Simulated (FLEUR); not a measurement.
TiPd in FLEUR: convergence with k mesh

Crystal: TiPd.

```
CELL_PARAMETERS angstrom
3.18000 0.00000 0.00000
0.00000 3.18000 0.00000
0.00000 0.00000 3.18000
ATOMIC_POSITIONS crystal
Pd 0.00000 0.00000 0.00000
Ti 0.50000 0.50000 0.50000
```

```yaml
Program: FLEUR MaX-R8.1 (later development tree)
Task: convergence study
Functional: PBE
Potentials_or_basis: all-electron
Basis: FLAPW
Kmax: 4.47 1/bohr
k_mesh: 2 × 2 × 2
Occupations: fermi-dirac, width 0.05 eV
Spin: no spin polarisation
```

These are the settings of the first run; the series varies k mesh, with any setting tied to it.

Hardware: 1 thread of Arm Neoverse V1, on a shared host.

| k mesh | energy less the tightest run, at zero smearing (meV/atom) | SCF cycles | CPU time (s) | peak memory (GiB) |
| --- | --- | --- | --- | --- |
| 2 × 2 × 2 | 408.29 | 18 | 18 | 0.07 |
| 3 × 3 × 3 | 12.49 | 20 | 20 | 0.07 |
| 4 × 4 × 4 | -43.02 | 19 | 30 | 0.07 |
| 6 × 6 × 6 | 3.48 | 20 | 49 | 0.07 |
| 7 × 7 × 7 | -6.83 | 20 | 50 | 0.07 |
| 8 × 8 × 8 | 6.62 | 21 | 80 | 0.07 |
| 10 × 10 × 10 | -1.17 | 22 | 130 | 0.07 |
| 12 × 12 × 12 | 0.00 | 20 | 170 | 0.07 |

Not settled before the last step: the energy (to 1 meV/atom). Meshes of other sizes hit other points, so gaps and Fermi surfaces needn't settle smoothly. The tightest run that finished is the yardstick and may itself not be fully converged.
